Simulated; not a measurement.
CaGa:

```
Ga Ca
1.0
     2.12475   -5.66631    0.00000
     2.12475    5.66631    0.00000
     0.00000    0.00000    4.32819
Ga Ca
2 2
Direct
  0.93501 0.06499 0.25000
  0.06499 0.93501 0.75000
  0.64434 0.35566 0.25000
  0.35566 0.64434 0.75000
```

The cell comes from a database or a generator and needn't be the stable form of this composition.

| Item | Value |
| --- | --- |
| Program | unnamed code |
| Task | single point |
| Functional | PBE |
| Potentials or basis | built-in PAW |
| Cutoff | 420 eV (not typed: the program's choice for these potentials) |
| k mesh | 7 × 7 × 6 |
| Occupations | fermi-dirac, width 0.05 eV |
| Spin | no spin polarisation |

On this cell: pressure 0.8 GPa; largest force 0.146 eV/Å; band gap on the k mesh none (metal or under the smearing width).

The same run follows on a disturbed copy (atoms moved at random, drawn with an rms of 0.05 Å):

```xyz
4
Lattice="2.1248 -5.6663 0.0000 2.1248 5.6663 0.0000 0.0000 0.0000 4.3282" Properties=species:S:1:pos:R:3 pbc="T T T"
Ga    2.0792   -4.8629    1.1065
Ga    2.1305    4.9413    3.2007
Ca    2.1413   -1.6301    1.0514
Ca    2.1106    1.6414    3.2322
```

What changes?

The energy (extrapolated to zero smearing) moves by +3.3 meV/atom; pressure 0.7 GPa; largest force 0.340 eV/Å; band gap on the k mesh none (metal or under the smearing width).

Forces in eV/Å, atoms in the order of the input:
```
Ga   0.116 -0.093 -0.306
Ga  -0.030 -0.043  0.255
Ca  -0.081  0.045 -0.028
Ca  -0.005  0.091  0.079
```

Stress tensor (GPa, compression positive):
```
 0.33  0.15  0.00
 0.15  0.75 -0.33
 0.00 -0.33  1.12
```

Cost: of two timed runs behind this (PBE single point; inputs of 4 atoms), the shorter took 4.8 s of wall time and the longer 15 s, on 2 threads of AMD EPYC 7B13 (Zen 3). Launch command: `dft run input.yaml --threads 2 --pin off --max-ram 5120MiB --backend cpu --events-out ev --progress --plain --runs-dir out`. The hosts were shared, and the program was a development build.
